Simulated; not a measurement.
# CrHgF6: which solution is lowest?

The cell (8 atoms) is CrHgF6 in the coordinates of a database entry, unrelaxed (space group R-3). Forces or pressure are large there, so the entry is far from the computed equilibrium and may be faulty or of a sample under other conditions, or the chosen U doesn't suit it. Source: COD entry 1525284; the sample's temperature and pressure aren't taken into account, and it need not be the stable phase.

```xyz
8
Lattice="2.5640 1.4803 4.7550 -2.5640 1.4803 4.7550 0.0000 -2.9607 4.7550" Properties=species:S:1:pos:R:3 pbc="T T T"
F    -0.9743    1.4803    5.7749
F     1.7692    0.1036    5.7749
F    -0.7948   -1.5839    5.7749
F     0.9743   -1.4803    8.4901
F    -1.7692   -0.1036    8.4901
F     0.7948    1.5839    8.4901
Cr    0.0000    0.0000    0.0000
Hg    0.0000    0.0000    7.1325
```

Atoms are numbered from 1 in the order listed.

The calculation used DFT, LDA+U, PAW, plane waves, scalar-relativistic.

* Hubbard term (Dudarev form): U − J = 3 eV on Cr d, on Löwdin-orthonormalised all-electron atomic orbitals
* Plane-wave cutoff: 420 eV
* k-point mesh: 5×5×5 (Γ-centred)
* Occupations: Fermi–Dirac smearing, 0.05 eV
* Valence electrons: 76

Moments by site are taken inside atomic spheres; the rest lies between them.

A static U favours moments and orbital order; the result depends on U and need not be the measured state. With one magnetic atom in the cell its copies can only be parallel; orders in a larger cell may lie lower.

The mesh is too coarse to rank close states of a metal with certainty: differences of some tens of meV/atom may change, at times in sign.

Orders that need a larger cell or non-collinear spins weren't tried.

Q: All of these are converged solutions of the same Hamiltonian in the same cell. Rank them by free energy, lowest first.
A. spin-polarised, site moments Cr7 1.77 μB, total 2.00 μB per cell, a gap of 0.32 eV on the k-mesh; pressure -7.4 GPa
B. spin-polarised with opposed moments on main-group atoms, site moments Cr7 1.92 μB, total 2.00 μB per cell, no gap on the k-mesh; pressure -7.3 GPa
C. non-magnetic (no spin polarisation), no gap on the k-mesh; pressure -8.3 GPa

A: A (0.0 meV/atom), B (8.8 meV/atom), C (209 meV/atom).

Time and hardware: 3 timed runs behind this (inputs of 8 atoms) needed 9.5 s to 5.2 min of wall time each, on 2 threads of Intel Xeon at 2.7 GHz. Launch command: `dft run input.yaml --threads 2 --pin off --max-ram 5120MiB --backend cpu --events-out ev --progress --plain --runs-dir out`. The hosts were shared, and the program was a development build.
